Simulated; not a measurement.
Sc as a strained film

Method: DFT PBE, scalar-relativistic, plane waves, PAW. Run with 420 eV cutoff, 14×14×10 k-mesh, Gaussian smearing of 0.10 eV, no spin polarisation.

Starting point, cell and atoms relaxed:

```yaml
crystal:
  lattice:
    - [3.26760, 0.00000, 0.00000]
    - [0.00000, 3.26760, 0.00000]
    - [0.00000, 0.00000, 4.61711]
  atoms:
    - { symbol: Sc, position: [0.00000, 0.00000, 0.00000] }
    - { symbol: Sc, position: [0.50000, 0.50000, 0.50000] }
```

The a-b plane is strained alike in both directions, as on a substrate, while c and the atoms relax within the symmetry that the strain leaves. Stress is positive in compression; energies are free energies at the smearing used, per atom. In a metal the modulus and the response of c depend on the k mesh and the smearing, and in simple metals such as Al they can be off by tens of per cent.

```csv
strain (%),c (Å),σ in plane (GPa),ΔE (meV/atom)
-3.0,4.7799,2.07,8.99
-2.0,4.7269,1.32,3.77
-1.0,4.6743,0.60,0.82
+0.0,4.6171,-0.03,0.00
+1.0,4.5644,-0.63,1.08
+2.0,4.5056,-1.13,3.80
+3.0,4.4439,-1.54,7.91
```

**Question.** Get the biaxial modulus twice, from the stresses and from the energies of the innermost pair.

**Answer.** From stress: M = −Δσ/Δε = (0.60 − (-0.63)) / 0.020 = 62 GPa. Two in-plane directions each store σε/2, so the energy density is Mε²: M = (mean ΔE)/(V ε²) = 0.95 meV / (24.649 Å³ × 0.010²) × 0.16022 GPa Å³/meV = 62 GPa. The two agree.

**Question.** How well does Mε², with M from the stresses, predict the outermost points?

**Answer.** 8.5 meV predicted against 9.0 computed at -3.0 %; 8.5 meV predicted against 7.9 computed at +3.0 %. Compression costs more than stretching, the usual sign of bonds that stiffen as they shorten.

**Question.** How does c respond, and up to what thickness can a film with 1 % or 2 % misfit stay coherent on a thick substrate?

**Answer.** c answers with ε_c = −1.19 ε. In an isotropic solid that ratio is 2ν/(1 − ν), so ν = r/(2 + r) = 0.37. A film of thickness h stores Mε²h per area, 6.2 mJ/m² per nm at 1 %. The Matthews–Blakeslee balance for pure edge misfit dislocations, h = b/(8πf(1 + ν)) × (ln(h/b) + 1), with b taken as the in-plane vector a = 3.27 Å, solved by iteration, gives 3.1 nm at f = 1 % and 1.0 nm at 2 %. This is an isotropic estimate in which the moduli cancel; the real Burgers vector, glide system, anisotropy and slow kinetics can shift it by a factor of a few, mostly upward.

This fcc form isn't the element's structure at ambient conditions.

Wall times with 2 atoms in the input, where recorded: PBE single point, 5.5 s; PBE cell relaxation (6 runs), 27 to 29 s each. They ran on one thread (processor not recorded). This isn't a like-for-like benchmark. The program was a development build.
